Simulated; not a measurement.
# ZnO: pressure and energy above lowest point against volume scale

All results are calculated. Free energy against uniform scaling of the volume at fixed shape and fractions; periodic cell, basis, potentials, k mesh and filling as listed.

The cell before it is scaled or strained (space group P6_3/mmc, No. 194):
```
CELL_PARAMETERS angstrom
3.29890 0.00000 0.00000
-1.64940 2.85690 0.00000
0.00000 0.00000 7.15410
ATOMIC_POSITIONS crystal
Zn 0.00000 0.00000 0.75000
Zn 0.00000 0.00000 0.25000
O 0.33333 0.66667 0.25000
O 0.66667 0.33333 0.75000
```

Settings of every row: functional LDA; dispersion none; potentials PAW; wave cutoff 500 eV; density cutoff 2000 eV; k mesh 12x12x4; k shift 0x0x0; occupations fixed; smearing width 0 eV; spin none.

Limits: minimum outside the range; the cell comes from a prototype or a list of computed structures and needn't be the stable phase.

```
row  volume scale  V (Å³/atom)  pressure (GPa)  energy above lowest point (meV/atom)
  1        0.9406       15.855           -3.84                                     0
  2        0.9703       16.356           -6.59                                  16.4
  3             1       16.856               ?                                     ?
  4        1.0297       17.357          -10.81                                  71.6
  5        1.0594       17.857          -12.42                                   108
```

Question: what pressure and energy above lowest point should row 3 give?

Worked fit of pressure. Take u = (V_r/V)^(2/3) − 1 with V_r = 16.857 Å³ an atom, which is twice the finite (Eulerian) strain; such expansions in the strain, on which the Birch-Murnaghan equation of state is built, carry the rest volume and the bulk modulus. The shown rows have u = 0.0417, 0.02032, -0.0193, -0.03769. Least squares give pressure = −8.891 + 106.58 × u + 346.7 × u² GPa; a straight line predicts inner rows, each left out in turn, worse (root mean square 0.32 against 0.021 GPa). The rows lie off it by 0.00, -0.01, 0.01, 0.00. The withheld row has u = 4e-05, so the fit gives −8.891 + 106.58 × (4e-05) + 346.7 × (4e-05)² = -8.89 GPa.

The calculation gave -8.89 GPa. The fit meets it to the printed digit.

Worked fit of energy above lowest point. Take u = (V_r/V)^(2/3) − 1 with V_r = 16.857 Å³ an atom, which is twice the finite (Eulerian) strain; such expansions in the strain, on which the Birch-Murnaghan equation of state is built, carry the rest volume and the bulk modulus. The shown rows have u = 0.0417, 0.02032, -0.0193, -0.03769. Least squares give energy above lowest point = 40.71 − 1401.7 × u + 10193 × u² meV/atom; a straight line predicts inner rows, each left out in turn, worse (root mean square 9.3 against 0.095 meV/atom). All shown rows lie on it to the printed digit. The withheld row has u = 4e-05, so the fit gives 40.71 − 1401.7 × (4e-05) + 10193 × (4e-05)² = 40.7 meV/atom.

The calculation gave 40.7 meV/atom. The fit meets it to the printed digit.

Timing: 5 timed runs behind this (inputs of 4 atoms) took 3.1 to 3.2 s of wall time each (median 3.1 s), on one thread of Intel Xeon at 2.3 GHz. The hosts were shared, and the program was a development build.
